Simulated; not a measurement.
The system is MnBr2.

```xyz
3
Lattice="1.9373 1.1185 6.6032 -1.9373 1.1185 6.6032 0.0000 -2.2369 6.6032" Properties=species:S:1:pos:R:3 pbc="T T T"
Br    0.0000    0.0000    5.0988
Br    0.0000    0.0000   14.7108
Mn    0.0000    0.0000    0.0000
```

The cell comes from a database or a generator and needn't be the stable form of this composition.

Base run:

* Program: an electronic-structure code
* Functional: r2SCAN
* Potentials or basis: built-in PAW
* Cutoff: 500 eV (not typed: the program's choice for these potentials)
* k mesh: 8 × 8 × 8
* Occupations: fermi-dirac, width 0.05 eV
* Spin: collinear spin, ferromagnetic start
* Starting moments: [0.0, 0.0, 4.0] μB
* Hubbard terms: Mn d U = 4 eV

Its results: band gap on the k mesh 4.09 eV, indirect (least direct gap 4.14 eV); pressure 1.3 GPa; net moment 5.00 μB per cell; site moments Br +0.04; Mn +4.62 μB; largest force 0.219 eV/Å.

Question: After a change of settings the same cell gave: band gap on the k mesh 3.13 eV, indirect (least direct gap 3.24 eV); pressure 0.3 GPa; net moment 5.00 μB per cell; site moments Br +0.08; Mn +4.55 μB; largest force 0.069 eV/Å. Which change was it?
A. hubbard terms from Mn d U = 4 eV to Mn d U = 1 eV
B. hubbard terms from Mn d U = 4 eV to none; hubbard projectors from ortho-atomic (the default) to none
C. hubbard terms from Mn d U = 4 eV to Mn d U = 8 eV

Answer: A.

Caveats: the magnetic or orbital state may not be the lowest; the PAW data sets come from PBE, with cores solved anew for the run's functional, which leaves a small shift of forces and pressure.

Wall times with 3 atoms in the input: r2SCAN+U band structure (7 runs), 32 to 39 s each; r2SCAN band structure, 42 s. They ran on 2 threads of Intel Xeon Platinum 8259CL (Skylake/Cascade Lake). Launch command: `dft run input.yaml --threads 2 --pin off --max-ram 5632MiB --backend cpu --events-out ev --progress --plain --runs-dir out`. The times give a sense of scale, and aren't a controlled comparison. The hosts were shared, so the times are rough. The program was a development build.
